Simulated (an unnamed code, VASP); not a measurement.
# MnO (Manganosite) in two plane-wave programs, part 2 of 2

Wanted: the spread between two codes on one cell, functional and k mesh. The cell is taken from a series of runs on this material, whose earlier steps may have relaxed, scaled, displaced or heated it; both programs get it as it stands.

VASP 6.6.1 and the unnamed code.

So far: The structure; the unnamed code: zone-centre phonons, PBE with D3(BJ), DFT+U.

## (3) VASP: zone-centre phonons, PBE with D3(BJ), DFT+U

Level of this step: PBE with D3(BJ), DFT+U (Mn d 3.9 eV), spin-polarised from an antiferromagnetic start; plane waves and PAW (Mn_pv, O) (VASP).

The same cell, functional, mesh and smearing now go to VASP, with its own data sets.

Lines of VASP's logs that name or quote its potential files are left out.

The input, INCAR:

```
SYSTEM = MnO
PREC = Accurate
ENCUT = 600
EDIFF = 1E-08
NELM = 200
ISMEAR = 0
SIGMA = 0.02
LREAL = .FALSE.
ALGO = Normal
GGA = PE
IVDW = 12
NBANDS = 27
ISPIN = 2
MAGMOM = -4.25 4.25 0 -0
LDAU = .TRUE.
LDAUTYPE = 2
LDAUL = 2 -1
LDAUU = 3.9 0
LDAUJ = 0 0
LDAUPRINT = 1
LASPH = .TRUE.
LMAXMIX = 4
LORBIT = 11
LWAVE = .FALSE.
LCHARG = .FALSE.
ISIF = 2
IBRION = 6
NFREE = 2
POTIM = 0.015
NSW = 1
GGA_COMPAT = .FALSE.
KPAR = 2
```

The input, POSCAR:

```
MnO
1.0
    2.2498256771      0.0000000000     -2.2498256771
    2.2498256771     -2.2498256771      0.0000000000
   -2.1854261047     -2.1854261047     -4.4352517817
Mn O
2 2
Direct
    0.0000000000      0.5000000000      0.5000000000
    0.0000000000      0.0000000000      0.0000000000
    0.5000000000      0.2500000000      0.7500000000
    0.5000000000      0.7500000000      0.2500000000
```

The input, KPOINTS:

```
Automatic mesh
0
Gamma
12 12 12
0 0 0
```

The projector-augmented-wave data sets are Mn_pv and O (PBE family, release 64).

Launch:

```sh
$ mpirun -np 2 vasp_std
```

Numbers of over 12 decimals in the logs are rounded to 6 here.

The program printed:

```text
[banner, memory and clock lines left out]
running    2 mpi-ranks, on    1 nodes
 distrk:  each k-point on    1 cores,    2 groups
 distr:  one band on    1 cores,    1 groups

 POSCAR found type information on POSCAR MnO
 POSCAR found :  2 types and       4 ions
 LDA part: xc-table for (Slater+PW92), standard interpolation
 POSCAR, INCAR and KPOINTS ok, starting setup
 FFT: planning ... GRIDC
 FFT: planning ... GRID_SOFT
 FFT: planning ... GRID
 WAVECAR not read
 entering main loop
       N       E                     dE             d eps       ncg     rms          rms(c)
DAV:   1     0.478668019187E+03    0.47867E+03   -0.23536E+04 20660   0.190E+03
DAV:   2     0.103700964424E+02   -0.46830E+03   -0.44772E+03 20818   0.517E+02
DAV:   3    -0.315417752263E+02   -0.41912E+02   -0.41178E+02 22197   0.159E+02
DAV:   4    -0.325532783553E+02   -0.10115E+01   -0.10068E+01 22747   0.257E+01
DAV:   5    -0.325643135866E+02   -0.11035E-01   -0.11032E-01 22123   0.297E+00    0.198E+01
DAV:   6    -0.302624547886E+02    0.23019E+01   -0.29371E+01 23626   0.506E+01    0.185E+01
DAV:   7    -0.310644080639E+02   -0.80195E+00   -0.29591E+00 20798   0.220E+01    0.110E+01
DAV:   8    -0.310398765829E+02    0.24531E-01   -0.72412E-01 23213   0.621E+00    0.800E+00
DAV:   9    -0.311059445244E+02   -0.66068E-01   -0.83112E-02 21537   0.311E+00    0.125E+00
DAV:  10    -0.310988877042E+02    0.70568E-02   -0.27415E-02 24824   0.159E+00    0.320E-01
DAV:  11    -0.310996740209E+02   -0.78632E-03   -0.57011E-03 21483   0.568E-01    0.129E-01
DAV:  12    -0.310997943943E+02   -0.12037E-03   -0.23489E-04 22525   0.217E-01    0.639E-02
DAV:  13    -0.310997895128E+02    0.48815E-05   -0.41201E-05 21266   0.794E-02    0.515E-02
DAV:  14    -0.310997993955E+02   -0.98827E-05   -0.55301E-06 21387   0.279E-02    0.212E-02
DAV:  15    -0.310998002606E+02   -0.86517E-06   -0.17528E-06 21920   0.142E-02    0.255E-03
DAV:  16    -0.310998001766E+02    0.84022E-07   -0.35050E-07 22234   0.456E-03    0.332E-03
DAV:  17    -0.310998002300E+02   -0.53437E-07   -0.45922E-08 22956   0.190E-03    0.117E-03
DAV:  18    -0.310998002332E+02   -0.31368E-08   -0.77467E-09 11559   0.755E-04
   1 F= -.32315604E+02 E0= -.32315604E+02  d E =-.338439E-14  mag=     0.0000
[...]
2 F= -.32314957E+02 E0= -.32314957E+02  d E =-.310979E-14  mag=    -0.0000
[...]
3 F= -.32314957E+02 E0= -.32314957E+02  d E =-.310787E-14  mag=    -0.0000
[...]
4 F= -.32315030E+02 E0= -.32315030E+02  d E =-.884192E-12  mag=     0.0000
 Finite differences progress:
  Degree of freedom:   2/  2
  Displacement:        1/  2
  Total:               3/  4
 bond charge predicted
       N       E                     dE             d eps       ncg     rms          rms(c)
DAV:   1    -0.310962949788E+02    0.29304E-02   -0.35566E+00 51408   0.107E+01    0.435E-01
DAV:   2    -0.310996021711E+02   -0.33072E-02   -0.43158E-02 55918   0.151E+00    0.318E-01
DAV:   3    -0.310993634531E+02    0.23872E-03   -0.65579E-04 58764   0.230E-01    0.157E-01
DAV:   4    -0.310992177872E+02    0.14567E-03   -0.40067E-04 57988   0.162E-01    0.641E-02
DAV:   5    -0.310992261130E+02   -0.83258E-05   -0.13065E-04 55712   0.907E-02    0.289E-02
DAV:   6    -0.310992259518E+02    0.16117E-06   -0.10195E-05 55494   0.283E-02    0.191E-02
DAV:   7    -0.310992254692E+02    0.48261E-06   -0.13021E-06 55791   0.999E-03    0.916E-03
DAV:   8    -0.310992253632E+02    0.10598E-06   -0.10627E-06 57810   0.910E-03    0.219E-03
DAV:   9    -0.310992254054E+02   -0.42186E-07   -0.30927E-07 54604   0.388E-03    0.872E-04
DAV:  10    -0.310992254014E+02    0.39599E-08   -0.16334E-08 36005   0.105E-03
   5 F= -.32315030E+02 E0= -.32315030E+02  d E =-.879170E-12  mag=    -0.0000
 Finite differences progress:
  Degree of freedom:   2/  2
  Displacement:        2/  2
  Total:               4/  4
```

Parts of OUTCAR (step 3):

```text
ion  position               nearest neighbor table
   1  0.000  0.500  0.500-   3 2.23   4 2.23   4 2.23   3 2.23   3 2.23   4 2.23   2 3.14   2 3.14
                             2 3.14   2 3.14   2 3.14   2 3.14
   2  0.000  0.000  0.000-   4 2.23   3 2.23   3 2.23   4 2.23   3 2.23   4 2.23   1 3.14   1 3.14
                             1 3.14   1 3.14   1 3.14   1 3.14
   3  0.500  0.250  0.750-   2 2.23   1 2.23   1 2.23   2 2.23   1 2.23   2 2.23
   4  0.500  0.750  0.250-   1 2.23   2 2.23   2 2.23   1 2.23   1 2.23   2 2.23

  LATTYP: Found a trigonal (rhomboedric) cell.
 ALAT       =     5.4058887230
 COS(alpha) =     0.8267937598

 Subroutine GETGRP returns: Found 12 space group operations
 (whereof 12 operations were pure point group operations)

The static configuration has the point symmetry D_3d.

 Found    189 irreducible k-points:

   k-points           NKPTS =    189   k-points in BZ     NKDIM =    189   number of bands    NBANDS=     27

   dimension x,y,z NGX =    28 NGY =   28 NGZ =   48
   dimension x,y,z NGXF=    56 NGYF=   56 NGZF=   96

   ENCUT  =  600.0 eV  44.10 Ry    6.64 a.u.   6.35  6.35 10.80*2*pi/ulx,y,z

   NELECT =      38.0000    total number of electrons

 k-points in reciprocal lattice and weights: Automatic mesh
   0.00000000  0.00000000  0.00000000       0.001
   0.08333333  0.00000000  0.00000000       0.003
   0.16666667  0.00000000  0.00000000       0.003
   0.25000000  0.00000000  0.00000000       0.003
   0.33333333  0.00000000  0.00000000       0.003
   0.41666667  0.00000000  0.00000000       0.003
   0.50000000  0.00000000  0.00000000       0.002
   0.00000000  0.08333333 -0.00000000       0.003
   0.16666667  0.08333333 -0.00000000       0.007
[...]
24      11.2998      0.00000
    ...

 k-point     4 :       0.2500    0.0000    0.0000
  band No.  band energies     occupation
    ...
     15       3.2011      1.00000
     16       3.8168      1.00000
     17       3.8419      1.00000
     18       5.5301      1.00000
     19       5.5561      1.00000
     20       9.6827      0.00000
     21      10.1791      0.00000
     22      10.8564      0.00000
     23      11.0071      0.00000
     24      11.4082      0.00000
    ...

 k-point     5 :       0.3333    0.0000    0.0000
  band No.  band energies     occupation
    ...
     15       3.1744      1.00000
     16       3.7414      1.00000
     17       3.8012      1.00000
     18       5.5011      1.00000
     19       5.5723      1.00000
     20       9.6736      0.00000
     21      10.7480      0.00000
     22      11.1794      0.00000
     23      11.2306      0.00000
     24      11.5861      0.00000
    ...

 k-point     6 :       0.4167    0.0000    0.0000
  band No.  band energies     occupation
    ...
     15       3.1645      1.00000
     16       3.5710      1.00000
     17       3.7916      1.00000
     18       5.4280      1.00000
     19       5.5358      1.00000
     20       9.6579      0.00000
     21      11.0958      0.00000
     22      11.4062      0.00000
     23      11.4340      0.00000
     24      11.7287      0.00000
    ...

 Edisp (eV)   -1.21580

  Total      -0.56185    -0.56858    -0.56858     0.00116     0.00120     0.00116
  in kB     -20.19521   -20.43715   -20.43715     0.04187     0.04320     0.04187
  external pressure =      -20.36 kB  Pullay stress =        0.00 kB

  energy-cutoff  :      600.00
  volume of cell :       44.57
      direct lattice vectors                 reciprocal lattice vectors
     2.249825677  0.000000000 -2.249825677     0.223864691  0.223864691 -0.220614190
     2.249825677 -2.249825677  0.000000000     0.110307095 -0.334171786  0.110307095
    -2.185426105 -2.185426105 -4.435251782    -0.113557596 -0.113557596 -0.113557596

 POSITION                                       TOTAL-FORCE (eV/Angst)
 -----------------------------------------------------------------------------------
      0.03220     -2.21763     -2.21763        -0.023072     -0.002120     -0.002120
      0.00000      0.00000      0.00000        -0.026418     -0.001925     -0.001925
      0.03330     -2.20153     -4.45135         0.077757      0.026255      0.026255
      2.26593     -2.23373     -2.23373        -0.028267     -0.022209     -0.022209
 -----------------------------------------------------------------------------------
    total drift:                               -0.000148     -0.000013     -0.000026

  FREE ENERGIE OF THE ION-ELECTRON SYSTEM (eV)
  ---------------------------------------------------
  free  energy   TOTEN  =       -32.3150298229 eV

  energy  without entropy=      -32.3150298229  energy(sigma->0) =      -32.31502982

 Eigenvectors and eigenvalues of the dynamical matrix
 ----------------------------------------------------

   1 f  =   14.381163 THz    90.359511 2PiTHz  479.703958 cm-1    59.475684 meV
             X         Y         Z           dx          dy          dz
      0.032200 -2.217626 -2.217626     0.000000   -0.000000   -0.000000
      0.000000  0.000000  0.000000     0.000000   -0.000000   -0.000000
      0.048300 -2.201526 -4.451352    -0.408248   -0.408248   -0.408248
      2.265926 -2.233726 -2.233726     0.408248    0.408248    0.408248

   2 f  =    8.731446 THz    54.861294 2PiTHz  291.249691 cm-1    36.110343 meV
             X         Y         Z           dx          dy          dz
      0.032200 -2.217626 -2.217626    -0.408248   -0.408248   -0.408248
      0.000000  0.000000  0.000000     0.408248    0.408248    0.408248
      0.048300 -2.201526 -4.451352    -0.000000    0.000000    0.000000
      2.265926 -2.233726 -2.233726     0.000000    0.000000    0.000000

   3 f  =    8.708113 THz    54.714689 2PiTHz  290.471389 cm-1    36.013846 meV
             X         Y         Z           dx          dy          dz
      0.032200 -2.217626 -2.217626     0.194204    0.194204    0.194204
      0.000000  0.000000  0.000000     0.194204    0.194204    0.194204
      0.048300 -2.201526 -4.451352    -0.359098   -0.359098   -0.359098
      2.265926 -2.233726 -2.233726    -0.359098   -0.359098   -0.359098

   4 f  =    7.731137 THz    48.576167 2PiTHz  257.882974 cm-1    31.973399 meV
             X         Y         Z           dx          dy          dz
      0.032200 -2.217626 -2.217626     0.137139    0.136884   -0.274023
      0.000000  0.000000  0.000000     0.137139    0.136884   -0.274023
      0.048300 -2.201526 -4.451352    -0.254326   -0.253852    0.508178
      2.265926 -2.233726 -2.233726    -0.254326   -0.253852    0.508178

   5 f  =    7.731137 THz    48.576167 2PiTHz  257.882974 cm-1    31.973399 meV
             X         Y         Z           dx          dy          dz
      0.032200 -2.217626 -2.217626    -0.237237    0.237384   -0.000148
      0.000000  0.000000  0.000000    -0.237237    0.237384   -0.000148
      0.048300 -2.201526 -4.451352     0.439958   -0.440232    0.000274
      2.265926 -2.233726 -2.233726     0.439958   -0.440232    0.000274

   6 f  =    7.659061 THz    48.123298 2PiTHz  255.478766 cm-1    31.675316 meV
             X         Y         Z           dx          dy          dz
      0.032200 -2.217626 -2.217626     0.000000   -0.000000    0.000000
      0.000000  0.000000  0.000000     0.000000   -0.000000    0.000000
      0.048300 -2.201526 -4.451352     0.324302    0.251517   -0.575819
      2.265926 -2.233726 -2.233726    -0.324302   -0.251517    0.575819

   7 f  =    7.659061 THz    48.123298 2PiTHz  255.478766 cm-1    31.675316 meV
             X         Y         Z           dx          dy          dz
      0.032200 -2.217626 -2.217626     0.000000   -0.000000   -0.000000
      0.000000  0.000000  0.000000     0.000000    0.000000   -0.000000
      0.048300 -2.201526 -4.451352     0.477663   -0.519685    0.042022
      2.265926 -2.233726 -2.233726    -0.477663    0.519685   -0.042022

   8 f  =    4.226377 THz    26.555110 2PiTHz  140.976765 cm-1    17.478883 meV
             X         Y         Z           dx          dy          dz
      0.032200 -2.217626 -2.217626    -0.304599   -0.272453    0.577052
      0.000000  0.000000  0.000000     0.304599    0.272453   -0.577052
      0.048300 -2.201526 -4.451352     0.000000    0.000000   -0.000000
      2.265926 -2.233726 -2.233726     0.000000   -0.000000   -0.000000

   9 f  =    4.226377 THz    26.555110 2PiTHz  140.976765 cm-1    17.478883 meV
             X         Y         Z           dx          dy          dz
      0.032200 -2.217626 -2.217626     0.490462   -0.509021    0.018559
      0.000000  0.000000  0.000000    -0.490462    0.509021   -0.018559
      0.048300 -2.201526 -4.451352     0.000000   -0.000000    0.000000
      2.265926 -2.233726 -2.233726     0.000000   -0.000000   -0.000000

  10 f/i=    0.002627 THz     0.016503 2PiTHz    0.087613 cm-1     0.010863 meV
             X         Y         Z           dx          dy          dz
      0.032200 -2.217626 -2.217626     0.437076   -0.443053    0.005977
      0.000000  0.000000  0.000000     0.437076   -0.443053    0.005977
      0.048300 -2.201526 -4.451352     0.235683   -0.238906    0.003223
      2.265926 -2.233726 -2.233726     0.235683   -0.238906    0.003223

  11 f/i=    0.002627 THz     0.016503 2PiTHz    0.087613 cm-1     0.010863 meV
             X         Y         Z           dx          dy          dz
      0.032200 -2.217626 -2.217626    -0.259248   -0.248895    0.508143
      0.000000  0.000000  0.000000    -0.259248   -0.248895    0.508143
      0.048300 -2.201526 -4.451352    -0.139793   -0.134211    0.274004
      2.265926 -2.233726 -2.233726    -0.139793   -0.134211    0.274004

  12 f/i=    0.007717 THz     0.048488 2PiTHz    0.257417 cm-1     0.031916 meV
             X         Y         Z           dx          dy          dz
      0.032200 -2.217626 -2.217626    -0.359098   -0.359098   -0.359098
      0.000000  0.000000  0.000000    -0.359098   -0.359098   -0.359098
      0.048300 -2.201526 -4.451352    -0.194204   -0.194204   -0.194204
      2.265926 -2.233726 -2.233726    -0.194204   -0.194204   -0.194204

 ELASTIC MODULI CONTR FROM IONIC RELAXATION (kBar)
 Direction    XX          YY          ZZ          XY          YZ          ZX
 --------------------------------------------------------------------------------
 XX           0.0000      0.0000      0.0000      0.0000      0.0000      0.0000
 YY           0.0000      0.0000      0.0000      0.0000      0.0000      0.0000
 ZZ           0.0000      0.0000      0.0000      0.0000      0.0000      0.0000
 XY           0.0000      0.0000      0.0000      0.0000      0.0000      0.0000
 YZ           0.0000      0.0000      0.0000      0.0000      0.0000      0.0000
 ZX           0.0000      0.0000      0.0000      0.0000      0.0000      0.0000
 --------------------------------------------------------------------------------

 total charge
# of ion       s       p       d       tot
------------------------------------------
    1        0.203   6.177   4.956  11.336
    2        0.203   6.177   4.956  11.336
    3        1.552   3.446   0.000   4.998
    4        1.552   3.446   0.000   4.998
--------------------------------------------------
tot          3.509  19.245   9.912  32.667

 magnetization (x)
# of ion       s       p       d       tot
------------------------------------------
    1       -0.021  -0.021  -4.529  -4.571
    2        0.021   0.021   4.529   4.571
    3        0.000   0.000   0.000   0.000
    4        0.000   0.000   0.000   0.000
--------------------------------------------------
tot         -0.000   0.000   0.000  -0.000
```

CONTCAR:

```
MnO
   1.00000000000000
     2.2498256771000000    0.0000000000000000   -2.2498256771000000
     2.2498256771000000   -2.2498256771000000    0.0000000000000000
    -2.1854261046999999   -2.1854261046999999   -4.4352517816999999
  Mn              O
     2     2
Direct
     0.0000000000000000    0.5000000000000000    0.5000000000000000
     0.0000000000000000    0.0000000000000000    0.0000000000000000
     0.4966420296329904    0.2483453935740129    0.7517033639410982
     0.5000000000000000    0.7500000000000000    0.2500000000000000
```

The magnetic state follows from one typed start and may not be the lowest.

Levels, forces or a CONTCAR printed for this step are those of its last displaced cell, not of the structure at rest.

## (4) Comparison

Known differences besides the potentials themselves: VASP starts from the moments at which the unnamed code ended; U acts on the PAW sphere in VASP and on atomic orbitals in the unnamed code, so only states and trends compare; the data sets hold 42 valence electrons in the unnamed code (on its PAW soft_1 files) and 38 in VASP; the cutoff is 420 eV in the unnamed code and 600 eV in VASP; the unnamed code takes the dispersion share of the force constants at frozen C6 weights, VASP differentiates the full forces; VASP uses finite displacements, the unnamed code perturbation theory. Total energies have different zeros and are not compared.

Both answers:

```
                  quantity  unnamed  VASP  difference
optical mode 1 to 2 (cm⁻¹)   136.8  141.0     -2.99 %
optical mode 3 to 4 (cm⁻¹)   242.2  255.5     -5.20 %
optical mode 5 to 6 (cm⁻¹)   246.9  257.9     -4.27 %
     optical mode 7 (cm⁻¹)   277.6  290.5     -4.43 %
     optical mode 8 (cm⁻¹)   293.0  291.2     +0.61 %
     optical mode 9 (cm⁻¹)   479.5  479.7     -0.04 %
```

Modes are paired by rising frequency, not by their patterns, so a pair may set unlike modes beside each other; they are those without the splitting of longitudinal modes. Moments aren't recorded for both runs of this pair, so they may hold unlike magnetic states.

## (5) Summary of results

| Property | Result |
| --- | --- |
| r.m.s. difference of the optical zone-centre modes, each program's sorted by frequency (zone-centre phonons, PBE with D3(BJ), DFT+U) | 9.4 cm⁻¹ |
| difference in optical mode 3 to 4 (zone-centre phonons, PBE with D3(BJ), DFT+U) | -5.2 % |

In words: The r.m.s. difference of the optical zone-centre modes, each program's sorted by frequency is 9.4 cm⁻¹ (zone-centre phonons, PBE with D3(BJ), DFT+U). The data sets hold unlike numbers of valence electrons (42 in the unnamed code and 38 in VASP), so part of the differences may come from the potentials. Among the rows given in per cent, the largest difference of the zone-centre phonons, PBE with D3(BJ), DFT+U pair is in optical mode 3 to 4, -5.2 %. How closely two codes agree says nothing of how well the functional describes the real material.

[Lines on the potential files, build, host, timing and source positions are cut from VASP's logs without a mark.]

[Logs are printed without paths, hosts, clocks, repeated set-up lines and the standing remarks that a program may print on its own settings, such as how far it seeks lower states.]

[Hosts, paths, dates, database ids (printed as entryN), source tags and the programs' standing remarks are cut or masked in the printed files.]

[VASP runs that did not converge can be left out without a line of their own.]
